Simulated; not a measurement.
Crystal: SrGe2Rh2.

```xyz
5
Lattice="-2.0992 2.0992 5.4202 2.0992 -2.0992 5.4202 2.0992 2.0992 -5.4202" Properties=species:S:1:pos:R:3 pbc="T T T"
Rh    0.0000    2.0992    2.7101
Rh    2.0992    0.0000    2.7101
Sr    0.0000    0.0000    0.0000
Ge    0.0000    0.0000    3.9712
Ge    0.0000    0.0000    6.8692
```

The cell comes from a database or a generator and needn't be the stable form of this composition.

| Quantity | Value |
| --- | --- |
| Program | unnamed code |
| Task | single point |
| Functional | PBE |
| Potentials or basis | built-in PAW |
| Cutoff | 420 eV (not typed: the program's choice for these potentials) |
| k mesh | 9 × 9 × 9 |
| Occupations | fermi-dirac, width 0.05 eV |
| Spin | no spin polarisation |

On this cell: pressure 2.6 GPa; largest force 0.333 eV/Å; band gap on the k mesh none (metal or under the smearing width).

The same run follows on a disturbed copy (atoms moved at random, drawn with an rms of 0.05 Å):

```xyz
5
Lattice="-2.0992 2.0992 5.4202 2.0992 -2.0992 5.4202 2.0992 2.0992 -5.4202" Properties=species:S:1:pos:R:3 pbc="T T T"
Rh    0.0062    2.0729    2.7202
Rh    2.0925    0.0480    2.6975
Sr    0.0337   -0.0002   -0.0372
Ge    0.0566   -0.0334    4.0305
Ge   -0.0283    0.0323    6.8167
```

What changes?

The energy (extrapolated to zero smearing) moves by +10.3 meV/atom; pressure 1.0 GPa; largest force 0.690 eV/Å; band gap on the k mesh none (metal or under the smearing width).

Forces on the atoms (eV/Å):
```
Rh  -0.257  0.321 -0.087
Rh   0.472 -0.501  0.040
Sr  -0.083  0.002  0.159
Ge  -0.503  0.169 -0.426
Ge   0.371  0.009  0.314
```

Stress tensor (GPa, compression positive):
```
 1.22 -0.04 -1.07
-0.04  1.46 -0.25
-1.07 -0.25  0.22
```

Timing: of two timed runs behind this (PBE single point; inputs of 5 atoms), the shorter needed 11 s of wall time and the longer 84 s, on 2 threads of Arm Neoverse V1. Launch command: `dft run input.yaml --threads 2 --pin off --max-ram 5120MiB --backend cpu --events-out ev --progress --plain --runs-dir out`. The hosts were shared, and the program was a development build.
